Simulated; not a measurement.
**Hg3S2F2: a ladder of calculations**

Cell of run 1: a Materials Project structure (computed, not necessarily an observed phase), atoms as given.

Space group I2_13 (No. 199); a = 8.1908 Å.

| site | Wyckoff | site symmetry | x | y | z |
| --- | --- | --- | --- | --- | --- |
| Hg | 12b | 2.. | 0.0000 | 0.7500 | 0.1710 |
| S | 8a | .3. | 0.2110 | 0.7110 | 0.7890 |
| F | 8a | .3. | 0.9681 | 0.4681 | 0.0319 |

One atom of each set is listed; the run and its k-mesh use a cell of 14 atoms with edges of 7.09, 7.09, 7.09 Å.

All runs are DFT with the program (plane waves and PAW, scalar-relativistic unless spin–orbit coupling is named, Γ-centred meshes, Fermi–Dirac smearing where given) in this cell.

Run 1: PBE, atoms as given; 420 eV, 4×4×4 k-points, smearing 0.02 eV.
Run 2: r2SCAN, atoms as given; 500 eV, 4×4×4 k-points, smearing 0.02 eV.
Run 3: PBE with spin–orbit coupling, atoms as given; 420 eV, 4×4×4 k-points, smearing 0.02 eV.

Q: What does each run give, and what moves the gradients most?

A: 

| run | Hg V_zz (η) | S V_zz (η) | F V_zz (η) |
| --- | --- | --- | --- |
| 1 | -45.0 (0.38) | -3.01 (0.00) | -2.21 (0.00) |
| 2 | -52.6 (0.33) | -3.11 (0.00) | -2.06 (0.00) |
| 3 | -43.8 (0.39) | -3.07 (0.00) | -2.27 (0.00) |

V_zz in 10²¹ V/m². Against run 1, the gradient tensors on these sites move by at most 7.56 in run 2 (Hg), 1.21 in run 3 (Hg). Taken one at a time, the functional (r2SCAN with its higher cutoff) moves the tensors on these sites by up to 7.56 (largest principal value of the change, on Hg), spin–orbit coupling by 1.21 (Hg).

Time and hardware: 3 timed runs behind this (inputs of 14 atoms) needed 14 s to 2.5 min of wall time each, on one thread of Intel Xeon Platinum 8488C (Sapphire Rapids). Launch command: `dft run input.yaml --threads 1 --pin off --max-ram 2560MiB --backend cpu --events-out ev --progress --plain --runs-dir out`. The hosts were shared, and the program was a development build.
